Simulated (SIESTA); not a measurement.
A run of SIESTA 5.4.2 is set up as follows.

SrNbO3.fdf

```
SystemName                      SrNbO3
SystemLabel                     SrNbO3
NumberOfSpecies                 3
NumberOfAtoms                   5
%block ChemicalSpeciesLabel
  1  41 Nb
  2  38 Sr
  3   8 O
%endblock ChemicalSpeciesLabel

LatticeConstant                 1.0 Ang
%block LatticeVectors
     4.0696897567     0.0000000000     0.0000000000
     0.0000000000     4.0696897567     0.0000000000
     0.0000000000     0.0000000000     4.0696897567
%endblock LatticeVectors
AtomicCoordinatesFormat         Fractional
%block AtomicCoordinatesAndAtomicSpecies
     0.0000000000     0.0000000000     0.0000000000  1  Nb
     0.5000000000     0.5000000000     0.5000000000  2  Sr
     0.5000000000     0.0000000000     0.0000000000  3  O
     0.0000000000     0.0000000000     0.5000000000  3  O
     0.0000000000     0.5000000000     0.0000000000  3  O
%endblock AtomicCoordinatesAndAtomicSpecies

%block kgrid.MonkhorstPack
    7   0   0  0.0
    0   7   0  0.0
    0   0   7  0.0
%endblock kgrid.MonkhorstPack
XC.Functional                   GGA
XC.Authors                      PBEsol
PAO.BasisSize                   DZP
PAO.EnergyShift                 0.003 Ry
Mesh.Cutoff                     800 Ry
OccupationFunction              FD
ElectronicTemperature           0.05 eV
MaxSCFIterations                120
SCF.MustConverge                false
SCF.Mixer.Method                Pulay
SCF.Mixer.Weight                0.25
SCF.Mixer.History               8
SCF.DM.Tolerance                5.0e-05
SCF.H.Tolerance                 1.0e-03 eV
WriteForces                     true
Charge.Mulliken                 end
%block PAO.Basis
  Nb 5
  n=4 0 2
    3.366 0.000
  n=5 0 2
    9.113 0.000
  n=4 1 2
    3.905 0.000
  n=5 1 1
    9.113
  n=4 2 2
    7.312 0.000
  Sr 5
  n=4 0 2
    3.897 0.000
  n=5 0 2
    9.500 0.000
  n=4 1 2
    4.631 0.000
  n=5 1 1
    9.500
  n=4 2 1
    7.000
%endblock PAO.Basis
```

Potentials or basis: PseudoDojo 0.4 standard (PBEsol files), DZP (energy shift 0.003 Ry; two zetas on semicore shells; d shell added on Sr).

Launch:

```console
$ siesta < SrNbO3.fdf > SrNbO3.out 2>&1
```

Task: Estimate the pressure.

Result: -3.2 GPa.

Task: Predict the band gap on the k mesh.

Result: None (metal or under the smearing width).

Caveat: the basis of atomic orbitals isn't converged, which shifts pressures, moduli and gaps; an odd number of electrons without spin polarisation forces a metal; a magnetic or distorted state may lie lower.

A run of the PBEsol single point behind this (5 atoms in its input) needed 2.1 min on one thread of Arm Neoverse V1. The host was shared with other jobs.
